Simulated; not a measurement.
Theory: DFT PBE, scalar-relativistic, plane waves, PAW. Settings: cutoff 420 eV, Γ-centred meshes no coarser than 0.19 Å⁻¹ for metals and 0.3 Å⁻¹ for insulators (2π included), Gaussian smearing.

Temperature and zero-point effects are left out. Only the structures computed here compete, so a lower one can exist. For metals, differences of a few meV/atom aren't resolved. No run with spin kept a moment.

22 distinct structures were compared, and only named types are asked about.

Q: Which is lower for V, the dhcp or the beta-tungsten (A15) structure, and by how much?

A: The beta-tungsten (A15) structure, by 190 meV/atom. It takes 13.7 Å³/atom against 13.9.

Q: Which is lower for V, the beta-tungsten (A15) or the samarium (9R) structure, and by how much?

A: The beta-tungsten (A15) structure, by 197 meV/atom. It takes 13.7 Å³/atom against 13.8.

Q: Which is lower for V, the alpha-mercury or the indium (bct) structure, and by how much?

A: The indium (bct) structure, by 152 meV/atom. It takes 13.6 Å³/atom against 13.8.

Time and hardware: 44 of the runs behind this (PBE cell relaxation) took 2.4 s to 5.8 min of wall time each (median 54 s), on 1 to 8 threads of various Arm Neoverse and Intel Xeon processors (where recorded). Some hosts were shared, and the program was a development build.
